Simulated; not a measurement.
How far is PAW off for LiZn?

```
Li Zn
1.0
     0.00000    3.03182    3.03182
     3.03182    0.00000    3.03182
     3.03182    3.03182    0.00000
Li Zn
2 2
Direct
  0.75000 0.75000 0.75000
  0.50000 0.50000 0.50000
  0.25000 0.25000 0.25000
  0.00000 0.00000 0.00000
```

Atom numbers follow the list: Li1, Li2, Zn3, Zn4.

Structure from Materials Project entry mp-1934 (possibly hypothetical), not relaxed further.

Methods: DFT, LDA, PAW with the program's default frozen-core files, scalar-relativistic; DFT, LDA, all-electron PAW with datasets made for the crystal, scalar-relativistic; DFT, LDA, all-electron LAPW, scalar-relativistic.

For PAW: a Γ-centred 10×10×10 k mesh, Fermi–Dirac smearing of 0.03 eV, cutoff 420 eV, no spin polarisation; the PAW files were made with PBE, and the program remakes their frozen cores for this functional. The crystal-made all-electron datasets (AE datasets) take a cutoff of 260 eV at this cell. LAPW targets a basis error of 1 meV/atom. The runs share mesh, smearing and spin set-up. Plane-wave (PAW) pressures include the program's estimate of the Pulay term.

Stress and pressure are positive in compression.

Levels count from the Fermi level.

| quantity | PAW | AE datasets | LAPW |
| --- | --- | --- | --- |
| pressure (GPa) | -2.92 | -2.92 | -2.92 |
| highest filled level at X (eV) | -0.902 | -0.901 | -0.901 |
| lowest empty level at X (eV) | 3.032 | 3.030 | 3.030 |
| highest filled level at Γ (eV) | -6.630 | -6.612 | -6.612 |
| lowest empty level at Γ (eV) | 3.702 | 3.701 | 3.701 |

PAW's pressure differs from the LAPW value by about 0.01 GPa or less.

Cost: 3 timed runs behind this (inputs of 4 atoms) needed 12 to 33 s of wall time each, on one thread (processor not recorded). The program was a development build.
